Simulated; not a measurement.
# CuH: what symmetry allows forces and stress to be

```
CELL_PARAMETERS angstrom
2.84032 0.00000 0.00000
-1.42016 2.45979 0.00000
0.00000 0.00000 4.94524
ATOMIC_POSITIONS crystal
Cu 0.33333 0.66667 0.02044
Cu 0.66667 0.33333 0.52149
H 0.33333 0.66667 0.39917
H 0.66667 0.33333 0.82890
```

Method: DFT PBE, scalar-relativistic, plane waves, PAW.

Cutoff 420 eV; k points 15×15×8 on the computed 4-atom cell (Γ-centred); Gaussian smearing, width 0.05 eV; no spin polarisation.

This distorted cell has space group P3m1, with 6 operations.

Without a calculation: in which directions can each atom feel a force?

A force must be left unchanged by every operation that keeps its atom in place, so it lies in the space that those operations leave fixed. Atoms that the group maps onto each other feel forces of one size.
```csv
atom,site symmetry,operations at the site,equivalent to atom,allowed force (Cartesian)
Cu1,3m.,6,1,"along (0.00, 0.00, 1.00)"
Cu2,3m.,6,2,"along (0.00, 0.00, 1.00)"
H3,3m.,6,3,"along (0.00, 0.00, 1.00)"
H4,3m.,6,4,"along (0.00, 0.00, 1.00)"
```

That leaves 4 independent force components of 12, tied by 1 condition that the forces sum to zero, so 3 remain. A relaxation in this cell that keeps the symmetry moves the atoms in these directions alone.

And the stress tensor?

It must be invariant under the point group, which leaves 2 independent components: yz, xz, xy vanish; xx = yy.

Do the computed values obey this?

Yes. Forces (eV/Å):
```
Cu1  0.000  0.000 -0.136
Cu2  0.000  0.000 -1.383
H3   0.000  0.000 -0.328
H4   0.000  0.000  1.847
```

Stress (GPa, compression positive, xx yy zz yz xz xy): -4.50 -4.50 -2.77 0.00 0.00 0.00. The program imposes the same operations on density, forces and stress, so this confirms the analysis and is no independent test of the calculation.

Timing: the PBE single point behind this (4 atoms in its input) took 24 s (wall time) on one thread (processor not recorded). The command was `dft run input.yaml --threads 1 --pin off --max-ram 1331MiB --backend cpu --events-out ev --progress --plain --runs-dir out`. The program was a development build.
